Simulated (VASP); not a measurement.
# Settings for AlP: energy difference of two geometries

AlP, F-43m (no. 216), 2 atoms in the cell. PBE, energy difference of two geometries; PAW potentials P, Al (PBE set). VASP 6.6.1.

Wanted: energy difference within 0.5 meV/atom.

What the run is for: energy difference; Second geometry: volume scaled by 0.96.

Caution: the series after EDIFF ran at its loose choice, so their scatter is partly unfinished convergence.

The series start from Plane-wave cutoff (eV): 330; k-point mesh: 7 × 7 × 7; Precision mode (PREC): Accurate; Electronic threshold (eV): 1e-6; Aspherical gradient terms in the spheres (LASPH): yes; Electronic algorithm: ALGO=Normal. Each series keeps the choices made before it, and each single choice may use up half of a tolerance. Times cover all steps of a run.

## Plane-wave cutoff (eV)

| Plane-wave cutoff (eV) | Energy difference (meV/atom) | Time (s) |
|---|---|---|
| 200 | 24.68 | 3.0 |
| 260 | 24.76 | 3.7 |
| 290 | 23.99 | 4.5 |
| 330 | 23.59 | 4.0 |
| 380 | 23.63 | 7.1 |
| 450 | 23.60 | 7.3 |
| 540 | 23.60 | 10 |
| 680 (reference) | 23.60 | 11 |

Chosen: 330, the loosest value from which every tighter one stays within half of the tolerance.

## k-point mesh

| k-point mesh | Energy difference (meV/atom) | Time (s) |
|---|---|---|
| 2 × 2 × 2 | 56.43 | 2.9 |
| 3 × 3 × 3 | 31.45 | 3.1 |
| 4 × 4 × 4 | 25.88 | 3.3 |
| 5 × 5 × 5 | 24.33 | 3.6 |
| 6 × 6 × 6 | 23.79 | 4.0 |
| 7 × 7 × 7 | 23.59 | 4.0 |
| 9 × 9 × 9 | 23.57 | 5.8 |
| 11 × 11 × 11 | 23.56 | 7.1 |
| 14 × 14 × 14 (reference) | 23.56 | 11 |

Chosen: 6 × 6 × 6.

## Precision mode (PREC)

| Precision mode (PREC) | Energy difference (meV/atom) | Time (s) |
|---|---|---|
| Low | 23.84 | 3.0 |
| Normal | 23.80 | 3.0 |
| Accurate (reference) | 23.79 | 4.0 |

Chosen: Low.

## Electronic threshold (eV)

| Electronic threshold (eV) | Energy difference (meV/atom) | Time (s) |
|---|---|---|
| 0.001 | 23.83 | 2.7 |
| 0.0001 | 23.83 | 2.6 |
| 1e-5 | 23.84 | 2.8 |
| 1e-6 | 23.84 | 3.0 |
| 1e-7 | 23.84 | 3.2 |
| 1e-8 (reference) | 23.84 | 3.4 |

Chosen: 0.001.

## Aspherical gradient terms in the spheres (LASPH)

| Aspherical gradient terms in the spheres (LASPH) | Energy difference (meV/atom) | Time (s) |
|---|---|---|
| yes | 23.83 | 2.7 |
| no | 23.83 | 2.2 |

Chosen: yes; no other choice that stays within half of the tolerance saves 30 % of the time.

## Electronic algorithm

| Electronic algorithm | Energy difference (meV/atom) | Time (s) |
|---|---|---|
| ALGO=Normal | 23.83 | 2.7 |
| ALGO=Fast | 23.85 | 2.7 |
| ALGO=VeryFast | 23.82 | 2.6 |
| ALGO=All ISEARCH=1 | 23.84 | 2.9 |
| ALGO=All ISEARCH=0 | 23.84 | 2.9 |
| ALGO=Damped TIME=0.4 | 23.83 | 2.8 |
| ALGO=Damped TIME=0.1 | 23.84 | 3.4 |
| ALGO=Old Fast | 23.82 | 2.2 |

Chosen: ALGO=Normal.

## All choices together

| Input | Energy difference (meV/atom) | Time (s) |
|---|---|---|
| the program's defaults (naive) | 26.44 | 1.4 |
| chosen settings | 23.83 | 2.7 |
| reference settings throughout | 23.51 | 51 |

The tolerance is met.

## The input

INCAR:
```
GGA = PE
ISMEAR = 0
SIGMA = 0.03
LWAVE = F
LCHARG = F
ISIF = 2
PREC = Low
LASPH = T
LREAL = F
ALGO = Normal
EDIFF = 0.001
NELM = 120
GGA_COMPAT = F
ENCUT = 330
EFERMI = MIDGAP
```

KPOINTS:
```
Automatic mesh
0
Gamma
  6 6 6
  0 0 0
```

POSCAR.step1:
```
AlP
1.0
    0.0000000000      2.7255000000      2.7255000000
    2.7255000000      0.0000000000      2.7255000000
    2.7255000000      2.7255000000      0.0000000000
P Al
1 1
Direct
    0.7500000000      0.7500000000      0.7500000000
    0.0000000000      0.0000000000      0.0000000000
```

POSCAR.step2:
```
AlP
1.0
    0.0000000000      2.6886644034      2.6886644034
    2.6886644034      0.0000000000      2.6886644034
    2.6886644034      2.6886644034      0.0000000000
P Al
1 1
Direct
    0.7500000000      0.7500000000      0.7500000000
    0.0000000000      0.0000000000      0.0000000000
```

Commands (each step's output is kept before the next begins):
```
cat potpaw_PBE.64/P/POTCAR potpaw_PBE.64/Al/POTCAR > POTCAR
cp POSCAR.step1 POSCAR
mpirun -np 1 vasp_std > vasp.out
cp POSCAR.step2 POSCAR
mpirun -np 1 vasp_std > vasp.out
```

The chosen input took VASP 6.6.1 2.7 s on 1 core (Intel Xeon 6975P-C (Granite Rapids)), a shared host.

## An input that fails: too few bands

VASP's message: The number of bands is not sufficient to hold all electrons. I am sorry, but this calculation does not make sense. If you want to calculate only selected states, you need to set either EFERMI or EREF. EREF specifies around which energy states are supposed to be calculated. I found NBANDS = 3, NELECT = ….

Changes against the starting input:
```
- NELM = 120
+ NELM = 95
+ NBANDS = 3
```
